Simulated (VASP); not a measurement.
# AlP (F-43m) in VASP: settings compared

The runs below take AlP through single point, with PBEsol, LDA.

Program: VASP 6.6.1. These are calculated values, not measurements. Logs are shortened: lines on timing, memory, paths and dates and some standing lists are left out, and cuts for length are marked.

**Experimental background.**

A printed reference work, data compilation reports, for a bulk crystal of AlP at 4.2 K: band gap 2.505 eV (indirect).

How close the calculation comes is told below.

## (1) The cell of the first run

Symmetry: F-43m, No. 216, cubic system. The conventional cell has a = 5.487 Å, b = 5.487 Å, c = 5.487 Å, α = 90.00°, β = 90.00°, γ = 90.00°. Within 3.1 Å of P (site symmetry -43m) lie 4 Al at 2.38 Å. Al (site symmetry -43m) has 4 P at 2.38 Å within 3.1 Å.

## (2) Single point, PBEsol (volume scaled by 1.02)

Contents of INCAR:

```
  ALGO = Normal
  EDIFF = 1E-6
  ENCUT = 500
  GGA = PS
  GGA_COMPAT = False
  ISIF = 2
  ISMEAR = -1
  LASPH = True
  LCHARG = True
  LELF = True
  LREAL = False
  LVHAR = True
  LWAVE = False
  NBANDS = 11
  NELM = 120
  PREC = Accurate
  SIGMA = 0.05
```

Contents of KPOINTS:

```
k-points
0
Gamma
  8 8 8
```

Contents of POSCAR:

```
AlP
1.0
    0.0000000000      2.7435501949      2.7435501949
    2.7435501949      0.0000000000      2.7435501949
    2.7435501949      2.7435501949      0.0000000000
P Al
1 1
Direct
    0.7500000000      0.7500000000      0.7500000000
    0.0000000000      0.0000000000      0.0000000000
```

Potentials or basis: VASP PAW PBE potentials, release 64 (P, Al).

The run is started by

```
$ cat potpaw_PBE.64/P/POTCAR potpaw_PBE.64/Al/POTCAR > POTCAR
$ mpirun -np 1 vasp_std > vasp.out
```

OUTCAR:

```text
EDIFF = 1E-6
   ENCUT = 500
   GGA = PS
   ISIF = 2
   ISMEAR = -1
   LASPH = True
   LREAL = False
   NELM = 120
   PREC = Accurate

 ion  position               nearest neighbor table
   1  0.750  0.750  0.750-   2 2.38   2 2.38   2 2.38   2 2.38
   2  0.000  0.000  0.000-   1 2.38   1 2.38   1 2.38   1 2.38

  LATTYP: Found a face centered cubic cell.
 ALAT       =     5.4871003898

  Lattice vectors:

 A1 = (   0.0000000000,   2.7435501949,   2.7435501949)
 A2 = (   2.7435501949,   0.0000000000,   2.7435501949)
 A3 = (   2.7435501949,   2.7435501949,   0.0000000000)

Analysis of symmetry for initial positions (statically):
=====================================================================
 Subroutine PRICEL returns:
 Original cell was already a primitive cell.

 Routine SETGRP: Setting up the symmetry group for a
 face centered cubic supercell.

 Subroutine GETGRP returns: Found 24 space group operations
 (whereof 24 operations were pure point group operations)
 out of a pool of 48 trial point group operations.

The static configuration has the point symmetry T_d .

Analysis of symmetry for dynamics (positions and initial velocities):
=====================================================================
 Subroutine PRICEL returns:
 Original cell was already a primitive cell.

 Routine SETGRP: Setting up the symmetry group for a
 face centered cubic supercell.

 Subroutine GETGRP returns: Found 24 space group operations
 (whereof 24 operations were pure point group operations)
 out of a pool of 48 trial point group operations.

The dynamic configuration has the point symmetry T_d .

 Subroutine INISYM returns: Found 24 space group operations
 (whereof 24 operations are pure point group operations),
 and found     1 'primitive' translations

----------------------------------------------------------------------------------------

                                     Primitive cell

  volume of cell :      41.3018

  direct lattice vectors                    reciprocal lattice vectors
     0.000000000  2.743550195  2.743550195    -0.182245618  0.182245618  0.182245618
     2.743550195  0.000000000  2.743550195     0.182245618 -0.182245618  0.182245618
     2.743550195  2.743550195  0.000000000     0.182245618  0.182245618 -0.182245618

  length of vectors
     3.879965895  3.879965895  3.879965895     0.315658669  0.315658669  0.315658669

  position of ions in fractional coordinates (direct lattice)
     0.750000000  0.750000000  0.750000000
     0.000000000  0.000000000  0.000000000

  ion indices of the primitive-cell ions
   primitive index   ion index
                 1           1
                 2           2

----------------------------------------------------------------------------------------

 KPOINTS: k-points

Automatic generation of k-mesh.
 Grid dimensions read from file:
 generate k-points for:    8    8    8

 Generating k-lattice:

  Cartesian coordinates                     Fractional coordinates (reciprocal lattice)
    -0.022780702  0.022780702  0.022780702     0.125000000  0.000000000  0.000000000
     0.022780702 -0.022780702  0.022780702     0.000000000  0.125000000  0.000000000
     0.022780702  0.022780702 -0.022780702     0.000000000  0.000000000  0.125000000

  Length of vectors
     0.039457334  0.039457334  0.039457334

  Shift w.r.t. Gamma in fractional coordinates (k-lattice)
     0.000000000  0.000000000  0.000000000

 Subroutine IBZKPT returns following result:
 ===========================================

 Found     29 irreducible k-points:

 Following reciprocal coordinates:
            Coordinates               Weight
  0.000000  0.000000  0.000000      1.000000
  0.125000  0.000000  0.000000      8.000000
  0.250000  0.000000  0.000000      8.000000
  0.375000  0.000000  0.000000      8.000000
  0.500000  0.000000  0.000000      4.000000
  0.125000  0.125000  0.000000      6.000000
[... 16 lines left out ...]
  0.500000  0.250000  0.125000     48.000000
 -0.375000  0.250000  0.125000     24.000000
 [... further k-points ...]
   k-points           NKPTS =     29   k-points in BZ     NKDIM =     29   number of bands    NBANDS=     11
   number of dos      NEDOS =    301   number of ions     NIONS =      2
   total plane-waves  NPLWV =  21952
   dimension x,y,z NGX =    28 NGY =   28 NGZ =   28
   dimension x,y,z NGXF=    56 NGYF=   56 NGZF=   56
   ions per type =               1   1
   NGX,Y,Z   is equivalent  to a cutoff of  12.00, 12.00, 12.00 a.u.
   NGXF,Y,Z  is equivalent  to a cutoff of  23.99, 23.99, 23.99 a.u.
 SYSTEM =  unknown system
   PREC   = accura    normal or accurate (medium, high low for compatibility)
   ISTART =      0    job   : 0-new  1-cont  2-samecut
   ICHARG =      2    charge: 1-file 2-atom 10-const
   ISPIN  =      1    spin polarized calculation?
   LNONCOLLINEAR =      F non collinear calculations
   LSORBIT =      F    spin-orbit coupling
   LASPH  =      T    aspherical Exc in radial PAW
   ENCUT  =  500.0 eV  36.75 Ry    6.06 a.u.   7.07  7.07  7.07*2*pi/ulx,y,z
   NELM   =    120;   NELMIN=  2; NELMDL= -5     # of ELM steps
   EDIFF  = 0.1E-05   stopping-criterion for ELM
   LREAL  =      F    real-space projection
   EDIFFG = 0.1E-04   stopping-criterion for IOM
   NSW    =      0    number of steps for IOM
   IBRION =     -1    ionic relax: 0-MD 1-quasi-New 2-CG
   NFREE  =      0    steps in history (QN), initial steepest desc. (CG)
   ISIF   =      2    stress and relaxation
   ISYM   =      2    0-nonsym 1-usesym 2-fastsym
   POTIM  = 0.5000    time-step for ionic-motion
   TEBEG  =    0.0;   TEEND  =   0.0 temperature during run
   PSTRESS=    0.0 pullay stress
   NELECT =       8.0000    total number of electrons
   NUPDOWN=      -1.0000    fix difference up-down
   EMIN   =  10.00;   EMAX   =-10.00  energy-range for DOS
   EFERMI =   0.00;   METHOD = LEGACY
   ISMEAR =    -1;   SIGMA  =   0.05  broadening in eV -4-tet -1-fermi 0-gaus
   EFERMI_NEDOS =   21; number of points for ismear=-14 and -15
   IALGO  =     38    algorithm
   IMIX   =      4    mixing-type and parameters
     AMIX     =   0.40;   BMIX     =  1.00
     AMIX_MAG =   1.60;   BMIX_MAG =  1.00
  volume/ion in A,a.u.               =      20.65       139.36
  Fermi-wavevector in a.u.,A,eV,Ry     =   0.947215  1.789977 12.207369  0.897216
  Thomas-Fermi vector in A             =   2.075287
   LORBIT       =      0    0 simple, 1 ext, 2 COOP (PROOUT), +10 PAW based schemes
   GGA     = PS    functional components
   LHFCALC =     F    Hartree Fock is set to
   AEXX    =    0.0000 exact exchange contribution
   IVDW    =     0    specifies the selected vdW correction
   LEPSILON=     F    determine dielectric tensor
   LRPA    =     F    only Hartree local field effects (RPA)
 non-spin polarized calculation
  energy-cutoff  :      500.00
  volume of cell :       41.30
 maximum number of plane-waves:      1067
   NGX = 15   NGY = 15   NGZ = 15

 number of electron       8.0000001 magnetization

 Free energy of the ion-electron system (eV)
  ---------------------------------------------------
  ext. energy  EPLUGINS =         0.00000000
  ---------------------------------------------------
  free energy    TOTEN  =       -10.99437900 eV

  energy without entropy =      -10.99437899  energy(sigma->0) =      -10.99437900

 E-fermi :   5.1437     XC(G=0):  -9.3081

 val. band max:        4.4000753135   @ k =   0.0000   0.0000   0.0000
 cond. band min:       5.8672542737   @ k =   0.5000   0.5000   0.0000
 fundamental gap:      1.4671789602
 Fermi energy:         5.1436681340

 k-point     1 :       0.0000    0.0000    0.0000
  band No.  band energies     occupation
      1      -7.0425      2.00000
      2       4.4001      2.00000
      3       4.4001      2.00000
      4       4.4001      2.00000
      5       7.4789      0.00000
      6       8.8916      0.00000
      7       8.8916      0.00000
      8       8.8916      0.00000
      9      13.1851      0.00000
     10      13.1851      0.00000
     11      14.3917      0.00000

 k-point     2 :       0.1250    0.0000    0.0000
  band No.  band energies     occupation
      1      -6.8718      2.00000
      2       3.1629      2.00000
      3       4.2524      2.00000
      4       4.2524      2.00000
      5       7.9439      0.00000
      6       9.1726      0.00000
      7       9.1726      0.00000
      8       9.3663      0.00000
      9      12.6785      0.00000
     10      12.6785      0.00000
     11      15.0407      0.00000

 k-point     3 :       0.2500    0.0000    0.0000
  band No.  band energies     occupation
      1      -6.3916      2.00000
      2       1.2200      2.00000
      3       3.9597      2.00000
      4       3.9597      2.00000
      5       7.5881      0.00000
      6       9.4747      0.00000
      7       9.4747      0.00000
      8      11.1486      0.00000
      9      12.6445      0.00000
     10      12.6445      0.00000
     11      14.5178      0.00000

 k-point     4 :       0.3750    0.0000    0.0000
  band No.  band energies     occupation
      1      -5.7463      2.00000
      2      -0.4094      2.00000
      3       3.7259      2.00000
      4       3.7259      2.00000
      5       7.2134      0.00000
      6       9.2862      0.00000
      7       9.2862      0.00000
      8      12.3466      0.00000
      9      14.0253      0.00000
     10      14.0253      0.00000
     11      14.7878      0.00000
[... 239 lines left out ...]
 k-point    22 :       0.3750    0.2500    0.1250
  band No.  band energies     occupation
      1      -5.9852      2.00000
      2       0.8977      2.00000
      3       2.5056      2.00000
      4       3.4881      2.00000
      5       8.1593      0.00000
      6       9.1034      0.00000
      7       9.7437      0.00000
      8      11.1136      0.00000
      9      12.6241      0.00000
     10      15.0631      0.00000
     11      17.1055      0.00000

 k-point    23 :       0.5000    0.2500    0.1250
  band No.  band energies     occupation
      1      -5.3946      2.00000
      2      -0.2025      2.00000
      3       1.9391      2.00000
      4       3.1056      2.00000
      5       8.2517      0.00000
      6       9.0854      0.00000
      7      10.3260      0.00000
      8      11.4031      0.00000
      9      13.7462      0.00000
     10      15.5713      0.00000
     11      17.0518      0.00000

 k-point    24 :      -0.3750    0.2500    0.1250
  band No.  band energies     occupation
      1      -5.0715      2.00000
      2      -0.7562      2.00000
      3       1.8039      2.00000
      4       2.9190      2.00000
      5       8.2486      0.00000
      6       8.8200      0.00000
      7      11.1890      0.00000
      8      11.9787      0.00000
      9      13.2590      0.00000
     10      15.6978      0.00000
     11      16.9871      0.00000

 [... further k-points ...]

------------------------ aborting loop because EDIFF is reached ----------------------------------------

  FORCE on cell =-STRESS in cart. coord.  units (eV):
  Direction    XX          YY          ZZ          XY          YZ          ZX
  --------------------------------------------------------------------------------------
  -------------------------------------------------------------------------------------
  Total       -0.1913939     -0.1913939     -0.1913939      0.0000000      0.0000000      0.0000000
  in kB       -7.4245449     -7.4245449     -7.4245449      0.0000000      0.0000000      0.0000000
  external PRESSURE =      -7.4245449 kB  Pullay stress =       0.0000000 kB

 VOLUME and BASIS-vectors are now :
 -----------------------------------------------------------------------------
  energy-cutoff  :      500.00
  volume of cell :       41.30
      direct lattice vectors                 reciprocal lattice vectors
     0.000000000  2.743550195  2.743550195    -0.182245618  0.182245618  0.182245618
     2.743550195  0.000000000  2.743550195     0.182245618 -0.182245618  0.182245618
     2.743550195  2.743550195  0.000000000     0.182245618  0.182245618 -0.182245618

 POSITION                                       TOTAL-FORCE (eV/Angst)
 -----------------------------------------------------------------------------------
      4.11533      4.11533      4.11533         0.000000     -0.000000     -0.000000
      0.00000      0.00000      0.00000        -0.000000      0.000000      0.000000
 -----------------------------------------------------------------------------------
    total drift:                               -0.000000     -0.000000     -0.000000

  FREE ENERGIE OF THE ION-ELECTRON SYSTEM (eV)
  ---------------------------------------------------
  free  energy   TOTEN  =       -10.9943790040 eV

  energy  without entropy=      -10.9943789941  energy(sigma->0) =      -10.99437900
```

It took 20 s on 1 thread of Intel Xeon 8259CL, shared host; peak memory 0.15 GiB.

What came out:

```
Free energy            : -10.9944 eV
Pressure               : -0.7 GPa
Band gap on the k mesh : 1.47 eV, indirect (least direct gap 3.08 eV)
```

Caveat: the PAW data sets were made with another functional, which shifts forces and pressure a little.

(Part 1 of 2 ends here.)
